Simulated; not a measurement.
Cell and atoms are relaxed with the symmetry kept. Start:

```cif
data_structure
_symmetry_space_group_name_H-M 'P-1'
_symmetry_Int_Tables_number 2
_cell_length_a 4.1035
_cell_length_b 6.3819
_cell_length_c 6.3990
_cell_angle_alpha 102.040
_cell_angle_beta 108.624
_cell_angle_gamma 108.749
_cell_volume 141.04
loop_
_atom_site_label
_atom_site_type_symbol
_atom_site_symmetry_multiplicity
_atom_site_Wyckoff_symbol
_atom_site_fract_x
_atom_site_fract_y
_atom_site_fract_z
_atom_site_occupancy
Al1 Al 1 g 0.00000 0.50000 0.50000 1
Al2 Al 2 i 0.30527 0.46078 0.14963 1
Al3 Al 2 i 0.61650 0.99476 0.23831 1
Cu1 Cu 1 a 0.00000 0.00000 0.00000 1
Cu2 Cu 2 i 0.98276 0.24098 0.72478 1
Cu3 Cu 2 i 0.66290 0.77195 0.55386 1
```

Theory: DFT LDA, scalar-relativistic, plane waves, PAW.

Cutoff 420 eV; k points 10×6×6 on the computed 10-atom cell (Γ-centred); Gaussian smearing, width 0.10 eV; no spin polarisation.

Task: What does it relax to?

Result: The volume decreases by 0.92 Å³/atom to 13.18 Å³/atom, and the energy falls by 24.7 meV/atom. Final structure:
```
Al Cu
1.0
     4.01401    0.00622    0.00298
     1.99880    5.91769   -0.00008
     2.00784    2.06581    5.55289
Al Cu
5 5
Direct
  0.50000 0.50000 0.50000
  0.84518 0.45914 0.85035
  0.15482 0.54086 0.14965
  0.62285 0.99367 0.76068
  0.37715 0.00633 0.23932
  0.00000 0.00000 0.00000
  0.74157 0.23999 0.27673
  0.25843 0.76001 0.72327
  0.89059 0.77290 0.44624
  0.10941 0.22710 0.55376
```

Cost: 1 run of about 15 core-minutes, on Arm Neoverse V1 (shared hosts).